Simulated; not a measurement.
ZnO: Se on an O site

Level of theory: PBE, no spin polarisation, scalar-relativistic; plane waves to 420 eV (PAW set soft_2), k-mesh 2×2×2 shifted by half a step.

The relaxed host crystal (Kohn–Sham gap 0.74 eV):

```
Zn O
1.0
     3.27939    0.00000    0.00000
    -1.63969    2.84003    0.00000
     0.00000    0.00000    5.29318
Zn O
2 2
Direct
  0.66667 0.33333 0.50060
  0.33333 0.66667 0.00060
  0.66667 0.33333 0.87971
  0.33333 0.66667 0.37971
```

Supercell of 36 atoms, rows of the matrix [[-1,-2,-1],[-1,1,-1],[2,1,-1]] times the cell vectors; Se on an O site at (0.667, 0.333, 0.880) in fractions of the cell above. Atoms are relaxed at the host's cell.

Distances from the Se atom (Å), by shell of the perfect crystal:

```
shell      perfect crystal    relaxed, charge 0
 4 Zn                 2.00  2.34 (2.33 to 2.36)
 12 O  3.27 (3.25 to 3.28)  3.36 (3.32 to 3.43)
 1 Zn                 3.29                 3.37
```

```csv
charge,gap of the cell on the mesh (eV),carriers
0,1.84,none in the bands
```

On this mesh the host's own supercell has a gap of 1.98 eV.

Formation energy of the neutral defect: 2.83 eV, taking atoms from and to the elements' standard states (no corrections for gases), so it belongs to those chemical potentials alone.

Relaxed cell at charge 0:

```
ZnO Se_O charge 0
1.0
     0.0000   -5.6801   -5.2932
    -4.9191    2.8400   -5.2932
     4.9191    2.8400   -5.2932
Zn Se O
18 1 17
Direct
  0.4165 0.0832 0.0832
  0.0586 0.3835 0.0523
  0.3856 0.7253 0.3835
  0.3856 0.3835 0.7253
  0.0586 0.0523 0.3835
  0.7168 0.7253 0.0523
  0.7207 0.3874 0.3874
  0.0559 0.7225 0.7225
  0.7168 0.0523 0.7253
  0.4475 0.4563 0.1142
  0.0857 0.7524 0.1321
  0.4475 0.1142 0.4563
  0.4654 0.7524 0.7524
  0.1063 0.4431 0.4431
  0.7896 0.1142 0.1142
  0.7765 0.7730 0.4431
  0.0857 0.1321 0.7524
  0.7765 0.4431 0.7730
  0.2681 0.9347 0.9347
  0.9244 0.2697 0.9261
  0.2594 0.5911 0.2697
  0.2594 0.2697 0.5911
  0.9244 0.9261 0.2697
  0.6030 0.5911 0.9261
  0.5944 0.2611 0.2611
  0.9280 0.5947 0.5947
  0.6030 0.9261 0.5911
  0.3217 0.3330 0.9883
  0.9761 0.6428 0.9825
  0.3217 0.9883 0.3330
  0.3158 0.6428 0.6428
  0.9828 0.3154 0.3154
  0.6663 0.9883 0.9883
  0.6487 0.6494 0.3154
  0.9761 0.9825 0.6428
  0.6487 0.3154 0.6494
```

Caveats: semilocal functionals make gaps too small, which shifts levels too; small supercell, so energies and levels can be off by tenths of an eV; the atoms kept the symmetry of the start, so a distorted state could lie lower.

Timing: 4 of the runs behind this (inputs of 4 to 36 atoms) needed 1.6 to 46 s of wall time each, on 8 threads of Arm Neoverse V1. Among them: PBE single point (36 atoms), 4.7 s; PBE cell relaxation (4 atoms), 6.5 s; PBE relaxation (36 atoms), 46 s. Launch command: `dft run input.yaml --threads 8 --pin off --max-ram 16384MiB --backend cpu --events-out ev --progress --plain --runs-dir out`. This isn't a like-for-like benchmark. The machines were shared, and the program was a development build.
